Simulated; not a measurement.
A sound run on CoSi (Pm-3m), parallel moments (DFT, PBE, PAW with the program's default frozen-core files, scalar-relativistic):

```yaml
crystal:
  lattice:
    - [2.781334, 2.781334, 0.0]
    - [2.781334, 0.0, 2.781334]
    - [2.781334, 0.0, -2.781334]
  atoms:
    - { symbol: Co, position: [0.0, 0.0, 0.0], spin: 2.0 }
    - { symbol: Co, position: [0.0, 0.5, 0.5], spin: 2.0 }
    - { symbol: Si, position: [0.5, 0.25, 0.75] }
    - { symbol: Si, position: [0.5, 0.75, 0.25] }
magnetization:
  spin_polarized: true
kpoints:
  mp_grid: { grid: [13, 13, 13] }
scf:
  occupations: { method: fermi_dirac, width: 0.03 }
  lower_state_search: "off"
hamiltonian:
  xc: pbe
  pseudopotentials: { kind: paw }
output:
  forces: true
  stress: true
  eigenvalues: true
  populations: true
```

It converged in 18 iterations. Site moments (μB): Co1 0.64, Co2 0.64, Si3 0.01, Si4 0.01. Cell moment 1.28 μB. Pressure 1.15 GPa.

The input is then changed, output keys apart:

```diff
-    - { symbol: Co, position: [0.0, 0.0, 0.0], spin: 2.0 }
-    - { symbol: Co, position: [0.0, 0.5, 0.5], spin: 2.0 }
+    - { symbol: Co, position: [0.0, 0.0, 0.0], spin: 0.6 }
+    - { symbol: Co, position: [0.0, 0.5, 0.5], spin: -0.6 }
+  spin_orbit: true
+  max_iter: 80
-  pseudopotentials: { kind: paw }
+  pseudopotentials: { kind: nc }
```

**Question.** What does the program do with it?

**Answer.** The program refused the input. The fault put in on purpose is spin-orbit coupling on scalar files; the log may name another complaint first.
```
Error: 2 input errors — fix all and re-run
  1. inconsistent input (magnetization.spin_orbit, magnetization.noncollinear): true requires noncollinear: true — spin–orbit coupling acts on 2-spinor wavefunctions; set both flags
  2. inconsistent input (magnetization.spin_orbit, hamiltonian.pseudopotentials.kind): true requires a fully-relativistic hamiltonian.pseudopotentials.kind (nc_fr or paw_fr), or kind: all_electron without datasets and paw, which then solves Dirac's equation on LAPW. paw_fr resolves this project's PAW files (source: dft) by j as it reads them
```
